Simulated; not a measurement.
## Property card for Zr2SN2

These are results of an electronic-structure code, DFT PBE, scalar-relativistic, plane waves, PAW, not measurements.

Cutoff 420 eV; k points 12×12×6 on the computed 5-atom cell (Γ-centred); Gaussian smearing, width 0.02 eV; no spin polarisation.

The structure is relaxed at this level of theory with its symmetry kept. Whether it is the stable form of this composition wasn't checked.

```cif
data_structure
_symmetry_space_group_name_H-M 'P-3m1'
_symmetry_Int_Tables_number 164
_cell_length_a 3.6266
_cell_length_b 3.6266
_cell_length_c 6.4507
_cell_angle_alpha 90.000
_cell_angle_beta 90.000
_cell_angle_gamma 120.000
_cell_volume 73.47
loop_
_atom_site_label
_atom_site_type_symbol
_atom_site_symmetry_multiplicity
_atom_site_Wyckoff_symbol
_atom_site_fract_x
_atom_site_fract_y
_atom_site_fract_z
_atom_site_occupancy
Zr1 Zr 2 d 0.66667 0.33333 0.29607 1
S1 S 1 a 0.00000 0.00000 0.00000 1
N1 N 2 d 0.66667 0.33333 0.63479 1
```

```json
{
 "Space group": "P-3m1 (No. 164)",
 "Volume per atom": "99.2 bohr³",
 "Formation energy from the elements' standard states (uncorrected)": "-1.694 eV/atom",
 "Kohn–Sham band gap": "0.60 eV",
 "Löwdin character of the top 1 eV of the valence band": "N 2p 48 %, S 3p 39 %, Zr 4d 10 %",
 "Löwdin character of the lowest 1 eV of the conduction band": "Zr 4d 84 %, N 2p 10 %",
 "Bader charges (e)": "Zr (2 in the cell) 2.25, S (1 in the cell) -1.25, N (2 in the cell) -1.62"
}
```

Cost: 4 timed runs behind this (inputs of 2 to 32 atoms) took 4 to 70 s of wall time each, on 1 to 10 threads of Intel Xeon Platinum 8259CL (Skylake/Cascade Lake), where recorded. Among them: PBE single point, 70 s on one thread. Some hosts were shared, so the times are rough. The program was a development build.
